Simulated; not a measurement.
# V: the effect of fixed moment

Crystal: V.

```
CELL_PARAMETERS angstrom
-1.51435 1.51435 1.51435
1.51435 -1.51435 1.51435
1.51435 1.51435 -1.51435
ATOMIC_POSITIONS crystal
V 0.00000 0.00000 0.00000
```

Alike in all runs:

| Quantity | Value |
| --- | --- |
| Program | unnamed code |
| Task | single point |
| Functional | PBE |
| Potentials or basis | built-in PAW |
| Cutoff | 420 eV (not typed: the program's choice for these potentials) |
| k mesh | 10 × 10 × 10 |
| Occupations | fermi-dirac, width 0.05 eV |

```csv
fixed moment,spin,starting moments,energy over the lowest run (meV/atom),pressure (GPa)
0,"collinear spin, program default start",-,0.0,-4.7
0.5,"collinear spin, ferromagnetic start",[0.5] μB,24.0,-4.6
1,"collinear spin, ferromagnetic start",[1.0] μB,139.9,-0.6
1.5,"collinear spin, ferromagnetic start",[1.5] μB,?,?
2,"collinear spin, ferromagnetic start",[2.0] μB,780.4,15.2
2.5,"collinear spin, ferromagnetic start",[2.5] μB,1186.0,25.5
3,"collinear spin, ferromagnetic start",[3.0] μB,1706.6,37.1
4,"collinear spin, ferromagnetic start",[4.0] μB,3148.4,64.1
```

Question: What does the run with fixed moment 1.5 give?

Answer: Energy over the lowest run 420.4 meV/atom; pressure 6.1 GPa.

Worked out: A parabola through the other rows of the energy over the lowest run, of slope 580 meV/atom per unit of fixed moment there, gives 399.9 meV/atom, against the run's 420.4. A parabola through the other rows of the pressure, of slope 14.1 GPa per unit of fixed moment there, gives 7.0 GPa, against the run's 6.1.

Caveats: the total moment is fixed, so each spin has its own Fermi level; the thresholds are loose for stress; the pressure on the cell as given is tens of GPa (some runs).

Timing: 8 timed runs behind this (PBE single point) needed 0.45 to 0.8 s of wall time each (median 0.73 s), on 2 threads of Arm Neoverse V2. Launch command: `dft run input.yaml --threads 2 --pin off --max-ram 5632MiB --backend cpu --events-out ev --progress --plain --runs-dir out`. The hosts were shared, so the times are rough. The program was a development build.
